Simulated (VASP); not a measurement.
# CaS, band structure: which settings are enough?

CaS, Fm-3m (no. 225), 2 atoms in the cell. LDA; PAW potentials Ca_sv, S (LDA set). VASP 6.6.1.

Wanted: band energies at the path's corners within 0.02 eV; smallest gap over path and mesh within 0.01 eV.

What the run is for: bands; Accuracy asked: standard; Route: fixed density (ICHARG 11).

Band energies at the path's corners: the two highest filled and two next bands alone, counted from the valence top.

POSCAR:
```
CaS
1.0
    0.0000000000      2.8430000000      2.8430000000
    2.8430000000      0.0000000000      2.8430000000
    2.8430000000      2.8430000000      0.0000000000
Ca S
1 1
Direct
    0.0000000000      0.0000000000      0.0000000000
    0.5000000000      0.5000000000      0.5000000000
```

The series start from Plane-wave cutoff (eV): 300; k-point mesh: 6 × 6 × 6; Electronic threshold (eV): 1e-6; Precision mode (PREC): Accurate; Bands in all (NBANDS): 20. Each series keeps the choices made before it, and each single choice may use up half of a tolerance. Times cover all steps of a run.

## Plane-wave cutoff (eV)

| Plane-wave cutoff (eV) | Band energies at the path's corners, largest deviation (eV) | Smallest gap over path and mesh (eV) | Time (s) |
|---|---|---|---|
| 210 | 0.035 | 2.145 | 16 |
| 260 | 0.011 | 2.127 | 17 |
| 300 | 0.004 | 2.131 | 18 |
| 340 | 0.002 | 2.130 | 18 |
| 420 | 0.001 | 2.129 | 37 |
| 520 (reference) | 0.000 | 2.129 | 49 |

## k-point mesh

| k-point mesh | Band energies at the path's corners, largest deviation (eV) | Smallest gap over path and mesh (eV) | Time (s) |
|---|---|---|---|
| 2 × 2 × 2 | 0.288 | 1.872 | 14 |
| 3 × 3 × 3 | 0.052 | 2.084 | 14 |
| 4 × 4 × 4 | 0.013 | 2.120 | 14 |
| 6 × 6 × 6 | 0.001 | 2.131 | 18 |
| 7 × 7 × 7 | 0.000 | 2.131 | 16 |
| 8 × 8 × 8 (reference) | 0.000 | 2.131 | 18 |

## Electronic threshold (eV)

| Electronic threshold (eV) | Band energies at the path's corners, largest deviation (eV) | Smallest gap over path and mesh (eV) |
|---|---|---|
| 0.001 | 0.002 | 2.129 |
| 0.0001 | 0.001 | 2.130 |
| 1e-5 | 0.000 | 2.131 |
| 1e-6 | 0.000 | 2.131 |
| 1e-7 (reference) | 0.000 | 2.130 |

## Precision mode (PREC)

| Precision mode (PREC) | Band energies at the path's corners, largest deviation (eV) | Smallest gap over path and mesh (eV) | Time (s) |
|---|---|---|---|
| SingleN | 0.000 | 2.130 | 6.9 |
| Normal | 0.000 | 2.129 | 7.2 |
| Accurate (reference) | 0.000 | 2.129 | 9.0 |

## Bands in all (NBANDS)

| Bands in all (NBANDS) | Band energies at the path's corners, largest deviation (eV) | Smallest gap over path and mesh (eV) | Time (s) |
|---|---|---|---|
| 10 | 0.155 | 2.121 | 4.4 |
| 11 | 0.040 | 2.122 | 4.7 |
| 12 | 0.007 | 2.124 | 4.7 |
| 14 | 0.003 | 2.128 | 5.4 |
| 20 | 0.003 | 2.130 | 6.9 |
| 30 (reference) | 0.000 | 2.127 | 9.3 |

## Question

The rows run from the loosest to the tightest. For each series: choose the loosest value from which every tighter one stays within half of the tolerance.

## Answer

- Plane-wave cutoff (eV): 300
- k-point mesh: 6 × 6 × 6
- Electronic threshold (eV): 0.001
- Precision mode (PREC): SingleN
- Bands in all (NBANDS): 12

- Bands in all (NBANDS): all of these runs have EDIFF = 0.001, as chosen above, so part of the differences may be unfinished self-consistency.

## All choices together

| Input | Band energies at the path's corners, largest deviation (eV) | Smallest gap over path and mesh (eV) |
|---|---|---|
| the program's defaults (naive) | 0.015 | 2.119 |
| chosen settings | 0.009 | 2.124 |
| reference settings throughout | 0.000 | 2.130 |

The tolerance is met.

## The input

INCAR.step1:
```
SYSTEM = CaS
ALGO = Normal ; EDIFF = 0.001
EFERMI = MIDGAP ; ENCUT = 300
GGA = CA ; GGA_COMPAT = .FALSE.
ISMEAR = 0 ; LASPH = .TRUE.
LCHARG = .TRUE. ; LREAL = .FALSE.
LWAVE = .FALSE. ; NBANDS = 12
NELM = 120 ; PREC = SingleN
SIGMA = 0.03
```

INCAR.step2, as INCAR.step1 but for:
```
- LCHARG = .TRUE.
+ ICHARG = 11
+ LCHARG = .FALSE.
```

KPOINTS.step1:
```
Automatic mesh
0
Gamma
  6 6 6
  0 0 0
```

KPOINTS.step2:
```
path GXWKGLUWLK,UX
5
line-mode
reciprocal
 0.0000000000  0.0000000000  0.0000000000  G
 0.5000000000  0.0000000000  0.5000000000  X

 0.5000000000  0.0000000000  0.5000000000  X
 0.5000000000  0.2500000000  0.7500000000  W

 0.5000000000  0.2500000000  0.7500000000  W
 0.3750000000  0.3750000000  0.7500000000  K

 0.3750000000  0.3750000000  0.7500000000  K
 0.0000000000  0.0000000000  0.0000000000  G

 0.0000000000  0.0000000000  0.0000000000  G
 0.5000000000  0.5000000000  0.5000000000  L

 0.5000000000  0.5000000000  0.5000000000  L
 0.6250000000  0.2500000000  0.6250000000  U

 0.6250000000  0.2500000000  0.6250000000  U
 0.5000000000  0.2500000000  0.7500000000  W

 0.5000000000  0.2500000000  0.7500000000  W
 0.5000000000  0.5000000000  0.5000000000  L

 0.5000000000  0.5000000000  0.5000000000  L
 0.3750000000  0.3750000000  0.7500000000  K

 0.6250000000  0.2500000000  0.6250000000  U
 0.5000000000  0.0000000000  0.5000000000  X
```

Commands (each step's output is kept before the next begins):
```
cat potpaw_LDA.64/Ca_sv/POTCAR potpaw_LDA.64/S/POTCAR > POTCAR
cp INCAR.step1 INCAR
cp KPOINTS.step1 KPOINTS
mpirun -np 1 vasp_std > vasp.out
cp INCAR.step2 INCAR
cp KPOINTS.step2 KPOINTS
mpirun -np 1 vasp_std > vasp.out
```

Limits: LDA gaps are mostly well below measured ones; 5 points a segment give these numbers, but are too few to draw the bands.

The chosen input took VASP 6.6.1 4.7 s on 1 core (Intel Xeon Platinum 8124M @ 3.00GHz (Skylake/Cascade Lake)), a shared host.

## An input that fails: fixed density asked without a density file (and a path of k points in place of the mesh)

VASP's message: ERROR: charge density could not be read from file CHGCAR for ICHARG>10.

Changes against the starting input:
```
- LCHARG = True
- NELM = 120
+ LCHARG = False
+ NELM = 98
+ ICHARG = 11
```
